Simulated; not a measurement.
## CaSnF6: ab initio molecular dynamics

Theory: DFT PBEsol, scalar-relativistic, plane waves, PAW. Settings: plane waves to 420 eV, k-mesh 2×2×1 (shifted by 0.5, 0.5, 0.0 steps), Fermi–Dirac smearing 0.02 eV. The mesh is coarse. No spin polarisation.

16 atoms, starting at 1.00 times the perfect crystal's volume (space group R-3, the cell as given, not relaxed at this level); constant energy, velocities drawn at 200 K, fixed cell; 53 steps of 2 fs. The run is short and not equilibrated.

First frame:

```
Ca Sn F
1.0
    -2.89911   -5.02141    0.00000
     2.89911   -1.67380   -4.88307
     5.79822   -3.34761    4.88307
Ca Sn F
2 2 12
Cartesian
  2.8991 -5.0214 0.0000
  0.0000 0.0000 0.0000
  0.0000 -3.3476 -2.4415
  2.8991 -1.6738 2.4415
  4.2415 -6.2762 1.3008
  1.3424 -1.2548 1.3008
  6.9394 -5.5566 1.3008
  1.1412 -5.5566 1.3008
  5.3827 -5.1376 3.5823
  2.4836 -6.8114 -1.3008
  -1.1412 -4.4863 -1.3008
  4.6570 -4.4863 -1.3008
  1.5567 -3.7666 -1.3008
  4.4558 -8.7880 -1.3008
  0.4155 -4.9052 -3.5823
  3.3146 -3.2314 1.3008
```

| Quantity | Value |
| --- | --- |
| Mean temperature over the second half | 104 K |
| Mean pressure over the second half (kinetic part included) | 0.7 GPa |
| Mean potential energy above the perfect crystal (as given, at volume ratio 1; besides heat the difference comes from the crystal's own forces of up to 0.10 eV/Å; its own run had another smearing, without effect beside its gap) | 12 meV/atom |
| Drift of the conserved energy over the run | 0.061 meV/atom |
| Mean-square drift of Ca from first to last step (mean shift of all atoms removed) | 0.02 Å² |
| Mean-square drift of F from first to last step (mean shift of all atoms removed) | 0.04 Å² |
| Mean-square drift of Sn from first to last step (mean shift of all atoms removed) | 0.02 Å² |

Pair distribution functions g(r), second half of the run, up to half the cell's height:

```tsv
r (Å)	Ca-F	F-F	F-Sn
1.75	0.0	0.0	0.0
1.85	0.0	0.0	0.2
1.95	0.0	0.0	24.2
2.05	0.0	0.0	4.8
2.15	6.0	0.0	0.0
2.25	14.6	0.0	0.0
2.35	2.0	0.0	0.0
2.45	0.0	0.0	0.0
2.55	0.0	0.0	0.0
2.65	0.0	0.6	0.0
2.75	0.0	4.7	0.0
2.85	0.0	4.5	0.0
```

Along the run (potential energy from its first value; pressure with the kinetic part):

```
t (fs) T (K)  ΔE_pot (meV/atom) P (GPa)
   0.0    200                0.0      0.1
   4.0    182                2.2      0.6
   8.0    145                6.7      1.1
  12.0    112               10.7      1.3
  16.0    104               11.8      1.2
  20.0    116               10.2      0.8
  24.0    132                8.3      0.3
  28.0    135                7.9     -0.2
  32.0    120                9.7     -0.6
  36.0     98               12.4     -0.8
  40.0     80               14.7     -0.7
  44.0     73               15.5     -0.4
  48.0     79               14.8      0.0
  52.0     93               13.0      0.4
  56.0    110               11.0      0.9
  60.0    120                9.7      1.3
  64.0    120                9.7      1.5
  68.0    112               10.7      1.6
  72.0    104               11.7      1.5
  76.0    103               11.8      1.2
  80.0    108               11.2      0.7
  84.0    110               11.0      0.3
  88.0    105               11.5     -0.1
  92.0     97               12.6     -0.2
  96.0     90               13.5     -0.2
 100.0     87               13.8      0.1
 104.0     88               13.7      0.5
```

Cost: 1 run of about 3.3 core-minutes (earlier runs that led there not counted), on Intel Xeon Platinum 8259CL (Skylake/Cascade Lake) (shared hosts).